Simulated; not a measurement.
**Cu: energy along a strain**

Cu, Fm-3m, a = 3.615 Å (as given, not relaxed at this level: 1.8 GPa). The program: PBE, PAW, 420 eV, Γ-centred 22×22×22 mesh on 1 atom, Gaussian smearing 0.15 eV; no spin polarisation. Cell vectors (Å): 0.000 1.808 1.808; 1.808 0.000 1.808; 1.808 1.808 0.000. The cell is strained by x per cent times the pattern (1 -1 0 0 0 0) in the order xx yy zz yz xz xy (engineering shears), with fractional coordinates held. y is the free energy over the start, V0 = 11.810 Å³/atom. Symmetry makes y even in x. Points with a strain past 8.5 % were computed too (4) and aren't used here.

| x (%) | y (meV/atom) |
| --- | --- |
| -7.50 | 25.37 |
| 0.00 | 0.00 |
| 1.87 | 1.59 |
| 3.75 | 6.36 |
| 5.62 | ? |

Fit y = c2 x² + c4 x⁴ to the other rows, get the stiffness along the pattern, and predict the missing energy.

Least squares on the rows shown. y = 0.45288 x² − 3.3068×10⁻⁵ x⁴. The clamped-ion stiffness p·C·p = 2 × 4.529 eV × 160.2 / 11.810 Å³ = 123 GPa (second derivative at the start, which stands under stress). At x = 5.62 the fit asked for gives 14.27 meV/atom. The run gave 14.45 meV/atom, so the fit is 0.18 meV/atom too low, 0.71 % of the span of the series, against an rms of 0.004 meV/atom on the fitted rows. With a term in x⁶ added, a fit to the same known rows (none to spare) predicts 14.22 meV/atom, further off still.

The energy rises almost purely quadratically, so Cu responds nearly harmonically to this shear. The strain preserves volume to first order: some nearest-neighbour bonds lengthen while others shorten, and their first-order changes cancel. With a nearly full d shell and largely non-directional metallic bonding, the resistance comes mainly from second-order terms, which is why fcc Cu is much softer in this shear than under compression. The 123 GPa equals twice C11 − C12 apart from a small stress term, and is somewhat above the measured value. The compressed lattice acts in that direction but probably explains only part of the excess.

The missed point is not a sign of strong anharmonicity. Energy divided by strain squared falls, rises and falls again along the series, which suggests small numerical shifts, from Fermi-surface sampling or the changing plane-wave basis, rather than a smooth higher-order term. The x⁶ fit passes such shifts straight into its prediction. The quadratic coefficient is therefore well supported, whereas the size and even the sign of the quartic one are not.

Time and hardware: 9 of the runs behind this (PBE single point) took 4 to 6.6 s of wall time each (median 6.4 s), on one thread of Intel Xeon Platinum 8259CL (Skylake/Cascade Lake), where recorded. Launch command of the longest: `dft run input.yaml --threads 1 --pin off --max-ram 1228MiB --backend cpu --events-out ev --progress --plain --runs-dir out`. Some hosts were shared, and the program was a development build.
